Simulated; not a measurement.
BiClO:

```
CELL_PARAMETERS angstrom
3.88551 0.00000 0.00000
0.00000 3.88551 0.00000
0.00000 0.00000 7.34890
ATOMIC_POSITIONS crystal
Bi 0.00000 0.50000 0.67096
Bi 0.50000 0.00000 0.32904
Cl 0.50000 0.00000 0.85280
Cl 0.00000 0.50000 0.14720
O 0.50000 0.50000 0.50000
O 0.00000 0.00000 0.50000
```

Base run:

* Program: an electronic-structure code
* Functional: PBE0
* Potentials or basis: built-in PAW
* Cutoff: 420 eV
* Density cutoff: 1680 eV
* k mesh: 4 × 4 × 4
* Occupations: fixed
* Spin: no spin polarisation

Its results: band gap on the k mesh 4.39 eV, indirect (least direct gap 4.83 eV); largest force 0.246 eV/Å.

Question: The run is repeated on the same cell with these changes: functional from PBE0 to HSE06; level from pbe0 to hse06. What comes out?

Answer: Band gap on the k mesh 3.70 eV, indirect (least direct gap 4.13 eV); largest force 0.247 eV/Å.

Caveats: the k mesh misses the band edges, so the gap on the mesh is wider than the one along the path; spin-orbit coupling is left out, which as a rule narrows the gap of such compounds by several tenths of an eV; the PAW data sets come from PBE, with cores solved anew for the run's functional, which leaves a small shift of forces and pressure.

Not every run made on this cell is shown here.

Wall time of the runs with 6 atoms in the input: PBE0 band structure, 34 s; HSE06 band structure, 35 s. They ran on one NVIDIA H100 GPU, with 2 threads of AMD EPYC 7R13 (Zen 3). Each time covers all that its run computed. The hosts were shared, so the times are rough. The program was a development build.
